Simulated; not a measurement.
All cells below were computed with PBE (plane-wave PAW, no spin polarisation, atoms fixed as given).

Problem. Which of them gave these results: no gap, pressure 0.8 GPa, largest force 0.10 eV/Å, largest positive Bader charge +0.81 e?
A.
NaGa4 (420 eV, 9×9×9 mesh on the cell that ran, as a rule the primitive one, fermi-dirac 0.1 eV)
```cif
data_structure
_symmetry_space_group_name_H-M 'I4/mmm'
_symmetry_Int_Tables_number 139
_cell_length_a 4.2457
_cell_length_b 4.2457
_cell_length_c 11.3137
_cell_angle_alpha 90.000
_cell_angle_beta 90.000
_cell_angle_gamma 90.000
_cell_volume 203.94
loop_
_atom_site_label
_atom_site_type_symbol
_atom_site_symmetry_multiplicity
_atom_site_Wyckoff_symbol
_atom_site_fract_x
_atom_site_fract_y
_atom_site_fract_z
_atom_site_occupancy
Ga1 Ga 4 d 0.50000 0.00000 0.75000 1
Na1 Na 2 a 0.00000 0.00000 0.00000 1
Ga2 Ga 4 e 0.50000 0.50000 0.88880 1
```
B.
ZnCu (420 eV, 8×8×11 mesh on the cell that ran, as a rule the primitive one, fermi-dirac 0.1 eV)
```
Cu Zn
1.0
     2.96159    2.96159    0.00000
     2.96159   -2.96159    0.00000
     0.00000    0.00000    2.96159
Cu Zn
2 2
Direct
  0.00000 0.00000 0.00000
  0.50000 0.50000 0.00000
  0.00000 0.50000 0.50000
  0.50000 0.00000 0.50000
```
C.
CsGe (420 eV, 9×9×9 mesh on the cell that ran, as a rule the primitive one, fermi-dirac 0.1 eV)
```cif
data_structure
_symmetry_space_group_name_H-M 'Fm-3m'
_symmetry_Int_Tables_number 225
_cell_length_a 6.2688
_cell_length_b 6.2688
_cell_length_c 6.2688
_cell_angle_alpha 90.000
_cell_angle_beta 90.000
_cell_angle_gamma 90.000
_cell_volume 246.34
loop_
_atom_site_label
_atom_site_type_symbol
_atom_site_symmetry_multiplicity
_atom_site_Wyckoff_symbol
_atom_site_fract_x
_atom_site_fract_y
_atom_site_fract_z
_atom_site_occupancy
Cs1 Cs 4 a 0.00000 0.00000 0.00000 1
Ge1 Ge 4 b 0.50000 0.00000 0.00000 1
```

Solution. A. The others gave CsGe: no gap, 10.8 GPa; ZnCu: no gap, 0.2 GPa.

Origins: CsGe, a known structure type with other elements, at an estimated volume; ZnCu, a database entry at a rescaled volume; NaGa4, a database entry at a rescaled volume. Caveats for one or more cells: many states at the Fermi level without spin polarisation, so a magnetic state may lie lower.

Cost: 3 timed runs behind this (inputs of 2 to 5 atoms) took 9.2 to 58 s of wall time each, on one thread (processor not recorded). The program was a development build.
